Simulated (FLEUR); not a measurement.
# YN in FLEUR: convergence with Kmax

Input of the first run (Kmax 2.6); the others differ in this setting and in those tied to it:

The input inp.xml:

```xml
<?xml version="1.0" encoding="UTF-8" standalone="no"?>
<fleurInput fleurInputVersion="0.39">
   <comment>
      YN                                                                                                  
   </comment>
   <calculationSetup>
      <cutoffs Kmax="2.6" Gmax="16.5" GmaxXC="16.5" numbands="0"/>
      <scfLoop itmax="60" minDistance="0.00001" maxIterBroyd="15" imix="Anderson" alpha="0.05" precondParam="0.0" spinf="2.0" sdNocoIR="T"/>
      <coreElectrons ctail="T" frcor="F" kcrel="0" coretail_lmax="0"/>
      <xcFunctional name="pbe" relativisticCorrections="F"/>
      <magnetism jspins="1"/>
      <soc l_soc="F" theta="0.0" phi="0.0" spav="F"/>
      <expertModes spex="0" secvar="F"/>
      <geometryOptimization l_f="T" forcealpha="1.0" forcemix="BFGS" epsdisp="0.0005" epsforce="0.0002"/>
      <ldaU l_linMix="F" mixParam="0.05" spinf="1.0"/>
   </calculationSetup>
   <cell>
      <bzIntegration valenceElectrons="16.0" mode="hist" fermiSmearingEnergy="0.00183747">
         <kPointListSelection listName="default-1"/>
         <!-- k-points included here -->
         <xi:include xmlns:xi="http://www.w3.org/2001/XInclude" href="kpts.xml"> </xi:include>
      </bzIntegration>
      <!-- symmetry operations included here -->
      <xi:include xmlns:xi="http://www.w3.org/2001/XInclude" href="sym.xml"> </xi:include>
      <bulkLattice scale="1.0">
         <bravaisMatrix>
            <row-1>    0.0000000000000000     4.6080971548370995     4.6080971548370995</row-1>
            <row-2>    4.6080971548370995     0.0000000000000000     4.6080971548370995</row-2>
            <row-3>    4.6080971548370995     4.6080971548370995     0.0000000000000000</row-3>
         </bravaisMatrix>
      </bulkLattice>
   </cell>
   <atomSpecies>
      <species name="Yttrium (Y)" element="Y" atomicNumber="39">
         <mtSphere radius="2.48" gridPoints="829" logIncrement="0.015"/>
         <atomicCutoffs lmax="10" lnonsphr="10"/>
         <electronConfig flipSpins="F">
            <coreConfig>(1s1/2) (2s1/2) (2p1/2) (2p3/2) (3s1/2) (3p1/2) (3p3/2) (3d3/2) (3d5/2)</coreConfig>
            <valenceConfig>(4s1/2) (4p1/2) (4p3/2) (5s1/2) (4d3/2) (4d5/2)</valenceConfig>
            <stateOccupation state="(4d3/2)" spinUp="0.200000" spinDown="0.200000"/>
            <stateOccupation state="(4d5/2)" spinUp="0.300000" spinDown="0.300000"/>
         </electronConfig>
         <energyParameters s="5" p="5" d="4" f="4"/>
         <lo type="SCLO" l="0" n="4" eDeriv="0"/>
         <lo type="SCLO" l="1" n="4" eDeriv="0"/>
         <lo type="SCLO" l="1" n="4" eDeriv="1"/>
         <lo type="SCLO" l="2" n="4" eDeriv="2"/>
         <lo type="SCLO" l="3" n="4" eDeriv="2"/>
      </species>
      <species name="Nitrogen (N)" element="N" atomicNumber="7">
         <mtSphere radius="1.61" gridPoints="539" logIncrement="0.02"/>
         <atomicCutoffs lmax="8" lnonsphr="8"/>
         <electronConfig flipSpins="F">
            <coreConfig>(1s1/2)</coreConfig>
            <valenceConfig>(2s1/2) (2p1/2) (2p3/2)</valenceConfig>
            <stateOccupation state="(2p1/2)" spinUp="0.500000" spinDown="0.500000"/>
            <stateOccupation state="(2p3/2)" spinUp="1.000000" spinDown="1.000000"/>
         </electronConfig>
         <energyParameters s="2" p="2" d="3" f="4"/>
         <lo type="SCLO" l="0" n="2" eDeriv="2"/>
         <lo type="SCLO" l="1" n="2" eDeriv="2"/>
         <lo type="SCLO" l="2" n="3" eDeriv="2"/>
      </species>
   </atomSpecies>
   <atomGroups>
      <atomGroup species="Yttrium (Y)">
         <relPos label="                   1">.0119270000 -.0177810000 .0177320000</relPos>
         <force calculate="T" relaxXYZ="TTT"/>
      </atomGroup>
      <atomGroup species="Nitrogen (N)">
         <relPos label="                   2">.4902740000 -.4949010000 -.4917330000</relPos>
         <force calculate="T" relaxXYZ="TTT"/>
      </atomGroup>
   </atomGroups>
   <output dos="F" band="F" slice="F">
      <checks vchk="F" cdinf="F"/>
      <bandDOS minEnergy="-.5*Htr" maxEnergy="0.5*Htr" sigma="0.015" storeEVData="T"/>
      <vacuumDOS vacdos="F" integ="F" star="F" nstars="0" locx1="0.0" locy1="0.0" locx2="0.0" locy2="0.0" nstm="0" tworkf="0.0"/>
      <unfoldingBand unfoldBand="F" supercellX="1" supercellY="1" supercellZ="1"/>
      <plotting iplot="0" polar="F">
         <plot TwoD="T" vec1="  1.0  0.0  0.0" vec2="  0.0  1.0  0.0" vec3="  0.0  0.0  1.0" zero="  0.0  0.0  0.0" file="plot"/>
      </plotting>
      <chargeDensitySlicing numkpt="0" minEigenval="0.0" maxEigenval="0.0" nnne="0" pallst="F"/>
      <specialOutput eonly="F"/>
      <moessbauerParams electricFieldGradient="T" isomerShift="T" coreHyperfine="T" valenceHyperfine="T"/>
      <magneticCircularDichroism mcd="F" energyLo="-10.0" energyUp="0.0"/>
   </output>
  <!-- We include the file relax.xml here to enable relaxations (see documentation) -->
  <xi:include xmlns:xi="http://www.w3.org/2001/XInclude" href="relax.xml"> <xi:fallback/> </xi:include>
</fleurInput>
```

File crystal.txt:

```
YN
&input cartesian=F /
0.0000000000  2.4385000000  2.4385000000
2.4385000000  0.0000000000  2.4385000000
2.4385000000  2.4385000000  0.0000000000
1.8897261246
1.0 1.0 1.0

2
39 0.0119270000  -0.0177810000  0.0177320000
7 0.4902740000  0.5050990000  0.5082670000

&kpt div1=4 div2=4 div3=4 gamma=T /
```

Potentials or basis: all-electron, FLAPW.

The run is started by

```console
$ inpgen -f crystal.txt -profile fastHighL
$ # inp.xml edited to the form shown
$ fleur_MPI
```

The cell isn't the ideal one: atoms moved at random.

Hardware: 1 thread of Arm Neoverse V2 (shared host).

Task: The values tried are 2.6, 3, 3.4, 3.8, 4.2, 4.6, 5, 5.5, loosest first. From which on does the gap on the mesh stay within 0.01 eV of the tightest run that finished?

Result: From 3.8 on.

```
Kmax  energy less the tightest run, at zero smearing (meV/atom)  largest force (eV/Å)  gap on the mesh (eV)  SCF cycles  CPU time (s)  peak memory (GiB)
 2.6                                                    1612.77                 0.187                 0.305          20            95               0.18
   3                                                     530.82                 0.100                 0.313          20            98               0.18
 3.4                                                     175.94                 0.080                 0.280          19            98               0.18
 3.8                                                      59.08                 0.074                 0.234          19           100               0.18
 4.2                                                      18.37                 0.075                 0.245          20           120               0.18
 4.6                                                       5.37                 0.074                 0.244          21           150               0.18
   5                                                       1.38                 0.073                 0.243          21           180               0.18
 5.5                                                       0.00                 0.073                 0.243          21           250               0.18
```

Against the tightest run, the largest force stays within 0.005 eV/Å from 3.8 on. Not settled before the last step: the energy (to 1 meV/atom). The tightest run that finished is the yardstick and may itself not be fully converged.

Caveat, for the tightest run too: the k mesh is coarse (spacing up to 0.56 Å⁻¹), so the values aren't converged.
